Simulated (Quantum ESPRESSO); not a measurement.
The system is LaS.

```xyz
2
Lattice="0.0000 2.9270 2.9270 2.9270 0.0000 2.9270 2.9270 2.9270 0.0000" Properties=species:S:1:pos:R:3 pbc="T T T"
La    0.0000    0.0000    0.0000
S     2.9270    2.9270    2.9270
```

Base run:

* Program: Quantum ESPRESSO 7.5
* Functional: LDA
* Potentials or basis: GBRV 1.5 LDA
* Cutoff: 612 eV
* Density cutoff: 4898 eV
* k mesh: 8 × 8 × 8
* Occupations: fermi-dirac, width 0.05 eV
* Spin: no spin polarisation

Its results: band gap on the k mesh none (metal or under the smearing width); pressure -3.8 GPa.

Q: The run is repeated on the same cell with these changes: functional from LDA to PBEsol; potentials or basis from GBRV 1.5 LDA to GBRV 1.5 PBEsol. What comes out?

A: Band gap on the k mesh none (metal or under the smearing width); pressure -2.1 GPa.

Caveats: some levels on the path didn't converge.

Not every run made on this cell is shown here.

Wall time of the runs with 2 atoms in the input: PBEsol band structure, 51 s; LDA band structure, 66 s. They ran on 2 MPI ranks of Arm Neoverse V2. This isn't a like-for-like benchmark. The hosts were shared with other jobs.
